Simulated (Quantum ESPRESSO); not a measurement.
Moving the pressure in RhIn

The cell as given:

```xyz
2
Lattice="3.1960 0.0000 0.0000 0.0000 3.1960 0.0000 0.0000 0.0000 3.1960" Properties=species:S:1:pos:R:3 pbc="T T T"
In    1.5980    1.5980    1.5980
Rh    0.0000    0.0000    0.0000
```

Kept alike: task relaxation of cell and atoms; functional PBEsol; k mesh 8 × 8 × 8; occupations fermi-dirac, width 0.05 eV; no spin polarisation. Program: Quantum ESPRESSO, GBRV 1.5 PBEsol, cutoff 871 eV. The mesh is that of the run's cell of 2 atoms. No spin-orbit coupling.

| run | volume (Å³/atom) |
| --- | --- |
| A | 14.203 |
| B | 15.645 |
| C | 16.063 |
| D | 14.688 |
| E | 15.285 |
| F | 15.888 |

The relaxations keep at least the cell's symmetry (Pm-3m). For a metal such a mesh leaves the last digits unconverged. The runs follow the start's structure, whether or not it is the stable one at these pressures. P is the pressure aimed at, which the runs meet within some hundredths to tenths of a GPa.

Question: The runs differ in the pressure alone: 0; 2; 5; 10; 20; 30 GPa. Which run is which?

Answer: Run A is 30 GPa; run B is 5 GPa; run C is 0 GPa; run D is 20 GPa; run E is 10 GPa; run F is 2 GPa. The volume falls from 16.063 to 14.203 Å³/atom between 0 and 30 GPa. The volume falls ever more slowly, since the solid stiffens under load. At the pressures aimed at, which the runs meet within some tenths of a GPa, the step from 0 to 5 GPa gives a mean bulk modulus near 190 GPa, the last step 298 GPa.

Cost: 6 timed runs behind this (PBEsol cell relaxation; inputs of 2 atoms) needed 64 to 92 s of wall time each (median 75 s), on 2 MPI ranks of Intel Xeon Platinum 8259CL (Skylake/Cascade Lake). Launch command: `OMP_NUM_THREADS=1 mpirun -n 2 pw.x -nk 2 -in pw.in > pw.out`. The hosts were shared with other jobs, which can slow a run. Quantum ESPRESSO was version 7.5.
